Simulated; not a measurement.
Se:

```
Se
1.0
     4.36620    0.00000    0.00000
    -2.18310    3.78124    0.00000
     0.00000    0.00000    4.95360
Se
3
Direct
  0.77460 0.77460 0.00000
  0.00000 0.22540 0.66667
  0.22540 0.00000 0.33333
```

Base run:

```yaml
Program: an electronic-structure code
Functional: PBEsol
Potentials_or_basis: all-electron LAPW, non-relativistic
Cutoff: 298 eV
Density_cutoff: 1192 eV
Basis_error_allowed: 0.002 eV/atom
k_mesh: 7 × 7 × 6
Occupations: fermi-dirac, width 0.05 eV
Spin: no spin polarisation
```

Its results: band gap on the k mesh 1.15 eV, indirect (least direct gap 1.49 eV); pressure 0.6 GPa; largest force 0.271 eV/Å.

Task: After a change of settings the same cell gave: band gap on the k mesh 1.15 eV, indirect (least direct gap 1.45 eV); pressure 0.2 GPa; largest force 0.283 eV/Å. Which change was it?
A. functional from PBEsol to r2SCAN; potentials or basis from all-electron LAPW, non-relativistic to all-electron LAPW, scalar-relativistic
B. functional from PBEsol to PBE; potentials or basis from all-electron LAPW, non-relativistic to all-electron LAPW, scalar-relativistic
C. functional from PBEsol to LDA; potentials or basis from all-electron LAPW, non-relativistic to all-electron LAPW, scalar-relativistic
D. potentials or basis from all-electron LAPW, non-relativistic to all-electron PAW datasets made for the crystal

Result: D.

Caveats: the mesh misses the band edges, which the band path finds closer together; relativity is left out, which matters for the heavier elements (some runs).

Not every run made on this cell is shown here.

Time and hardware: 10 timed runs behind this (inputs of 3 atoms) took 23 s to 3.5 min of wall time each (median 40 s), on 2 threads of various AMD EPYC, Arm Neoverse and Intel Xeon processors. For example: PBEsol single point, 34 s; LDA band structure, 38 s; PBEsol band structure (5 runs), 23 to 63 s each; PBE band structure, 41 s; r2SCAN band structure, 43 s. Each time covers all that its run computed. The hosts were shared, and the program was a development build.
